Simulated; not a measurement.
Cell and atoms are relaxed with the symmetry kept. Start:

```
Ta C
1.0
     3.10590    0.00000    0.00000
    -1.55295    2.68979    0.00000
     0.00000    0.00000    4.94640
Ta C
2 1
Direct
  0.33333 0.66667 0.25201
  0.66667 0.33333 0.74799
  0.00000 0.00000 0.00000
```

All numbers below come from an electronic-structure code, DFT PBE, scalar-relativistic, plane waves, PAW.

Plane waves to 420 eV, a k mesh through Γ of 18×18×8 on the computed 3-atom cell and Gaussian smearing (0.10 eV); no spin polarisation.

Task: What does it relax to?

Result: The volume rises by 0.19 Å³/atom to 13.96 Å³/atom, and the energy falls by 2.6 meV/atom. Final structure:
```yaml
crystal:
  lattice:
    - [3.12226, 0.00000, 0.00000]
    - [-1.56113, 2.70396, 0.00000]
    - [0.00000, 0.00000, 4.96103]
  atoms:
    - { symbol: Ta, position: [0.33333, 0.66667, 0.25270] }
    - { symbol: Ta, position: [0.66667, 0.33333, 0.74730] }
    - { symbol: C, position: [0.00000, 0.00000, 0.00000] }
```

Course of the relaxation (steps run on the plane waves of an earlier cell, and the basis is chosen afresh near the end, so energy and pressure can step there; trial steps that raised the energy were taken back; energies are free energies):

```tsv
step	E − E_final (meV/atom)	largest force component (eV/Å)	P (GPa)	V (Å³/atom)
1	2.6	0.214	4.01	13.77
2	9.6	0.385	-5.30	14.32
3	0.3	0.084	0.16	13.96
4	0.2	0.004	-0.02	13.96
5	0.2	0.002	0.01	13.96
6	0.0	0.003	0.03	13.96
7	0.0	0.000	0.00	13.96
8	0.0	0.000	0.00	13.96
```

Spin–orbit coupling is left out, which can shift energies with elements as heavy as these.

Run time: a run of the PBE cell relaxation behind this (3 atoms in its input) took 67 s of wall time on one thread of Intel Xeon Platinum 8488C (Sapphire Rapids), with a peak memory of 0.52 GiB. Launch command: `dft run input.yaml --threads 1 --pin off --max-ram 3072MiB --backend cpu --events-out ev --progress --plain --runs-dir out`. The host was shared with other jobs. The program was a development build.
